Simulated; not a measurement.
Predict the output of the script below (unnamed code through its Python package).

`site2_formation.py`
```python
"""Is SiTe2 bound against its elements, after relaxing atoms and volume at fixed cell shape."""

from collections import Counter
from dataclasses import dataclass
import warnings

import dft as az
import numpy as np


@dataclass
class RunConfig:
    scf_tol: float = 1e-09
    cutoff: int = 460
    k_spacing: float = 0.14
    filling: str = "fermi_dirac"
    smearing_width: float = 0.02


settings = RunConfig()

PHASES = {
    "SiTe2": (
        [(3.80047, 0.0, 0.0), (-1.90024, 3.2913, 0.0), (0.0, 0.0, 7.07909)],
        [
            ("Si", (0.0, 0.0, 0.0)),
            ("Te", (1 / 3, 2 / 3, 0.77341)),
            ("Te", (2 / 3, 1 / 3, 0.22659)),
        ],
    ),
    "Si": (
        [(0.0, 2.71356, 2.71356), (2.71356, 0.0, 2.71356), (2.71356, 2.71356, 0.0)],
        [
            ("Si", (0.75, 0.75, 0.75)),
            ("Si", (0.5, 0.5, 0.5)),
        ],
    ),
    "Te": (
        [(4.454, 0.0, 0.0), (-2.227, 3.85728, 0.0), (0.0, 0.0, 5.924)],
        [
            ("Te", (0.269, 0.0, 1 / 3)),
            ("Te", (0.0, 0.269, 2 / 3)),
            ("Te", (0.731, 0.731, 0.0)),
        ],
    ),
}


def build(vectors, sites):
    crystal = az.Crystal(lattice=az.Lattice.of(vectors))
    for symbol, position in sites:
        crystal = crystal.atom(symbol, position)
    return crystal


def run_phase(name, crystal):
    calc = (
        crystal.calculation()
        .functional(az.Functional.PBESOL)
        .scf(tolerance=settings.scf_tol)
        .basis(settings.cutoff)
        .kpoints(spacing=settings.k_spacing)  # sampling of the Brillouin zone
        .occupations(settings.filling, width=settings.smearing_width)  # the run then minimises F = E - TS
        .stress()
    )
    calc = calc.relax(force_tolerance=0.01, fix_cell=["shape"])
    return calc.run(threads=1)


def counts(outcome):
    return Counter(site.symbol for site in outcome.lattice.sites)

def formation_energy(outcome, mu):
    n = counts(outcome)
    return (outcome.report["energy_sigma0_ev"] - sum(k * mu[element] for element, k in n.items())) / sum(n.values())


def volume_per_atom(outcome):
    return abs(np.linalg.det(outcome.lattice.cell_ang)) / len(outcome.lattice.sites)

warnings.simplefilter("ignore")

phases = {name: build(*cell) for name, cell in PHASES.items()}

done = {name: run_phase(name, crystal) for name, crystal in phases.items()}

# chemical potentials of the elements at zero temperature
references = {"Si": "Si", "Te": "Te"}
mu = {element: done[name].report["energy_sigma0_ev"] / len(done[name].lattice.sites) for element, name in references.items()}

target = done["SiTe2"]
heat = formation_energy(target, mu)
rows = [(name, len(o.lattice.sites), volume_per_atom(o), formation_energy(o, mu)) for name, o in done.items()]
print("     phase       atoms  V (A^3/atom)  E_form (eV/atom)")
for row in rows:
    print(f"{str(row[0]):>10}  {row[1]:10d}  {row[2]:12.3f}  {row[3]:16.4f}")
```

```console
$ python site2_formation.py
     phase       atoms  V (A^3/atom)  E_form (eV/atom)
     SiTe2           3        27.929            0.0170
        Si           2        20.053            0.0000
        Te           3        32.401            0.0000
```

What to keep in mind:
- The program warned that this SCF threshold is loose for forces or stresses.
- Atoms and volume are relaxed with the cell's shape held, which in cells of lower than cubic symmetry can hide stresses and shift volumes.
- The cells come from databases of deposited and of computed structures, and not all need be stable phases.
- The compound is the structure given, not necessarily its lowest; energies are at zero temperature, with no correction for gases. A semilocal functional's error on such energies is often 0.05 to 0.1 eV an atom, and 0.1 to 0.3 eV against gases such as O2 or F2.
- The script silences warnings, which a real study should read.
- It ran for 4.2 min on 1 thread of Arm Neoverse V2, on a shared host, peak memory 0.67 GiB.
